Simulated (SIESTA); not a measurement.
Crystal: TlBr.

```
Tl Br
1.0
     3.98000    0.00000    0.00000
     0.00000    3.98000    0.00000
     0.00000    0.00000    3.98000
Tl Br
1 1
Direct
  0.00000 0.00000 0.00000
  0.50000 0.50000 0.50000
```

Base run:

* Program: SIESTA 5.4.2
* Functional: BLYP
* Potentials or basis: PseudoDojo 0.4 standard (PBE files)
* Basis: DZP (energy shift 0.003 Ry; two zetas on semicore shells)
* Grid cutoff: 500 Ry
* Energy shift: 0.003 Ry
* k mesh: 7 × 7 × 7
* Occupations: fermi-dirac, width 0.05 eV
* Spin: no spin polarisation

Its results: pressure 3.7 GPa.

Problem. After a change of settings the same cell gave: pressure -2.6 GPa. Which change was it?
A. functional from BLYP to vdW-DF-cx
B. functional from BLYP to AM05; potentials or basis from PseudoDojo 0.4 standard (PBE files) to PseudoDojo 0.4 standard (PBEsol files)
C. functional from BLYP to PBEsol; potentials or basis from PseudoDojo 0.4 standard (PBE files) to PseudoDojo 0.4 standard (PBEsol files)
D. functional from BLYP to LDA; potentials or basis from PseudoDojo 0.4 standard (PBE files) to PseudoDojo 0.4 standard (LDA files)

Solution. D.

Caveats: the basis of atomic orbitals isn't converged, which shifts pressures, moduli and gaps; the potentials were made for another functional, which shifts forces and pressure (some runs).

Wall-clock times with 2 atoms in the input: BLYP band structure, 23 s; AM05 band structure, 24 s; LDA band structure, 24 s; PBEsol band structure, 25 s; vdW-DF-cx band structure, 35 s. They ran on one thread of Arm Neoverse V2 or Intel Xeon 6975P-C (Granite Rapids). Each time covers all that its run computed. The hosts were shared with other jobs, which can slow a run.
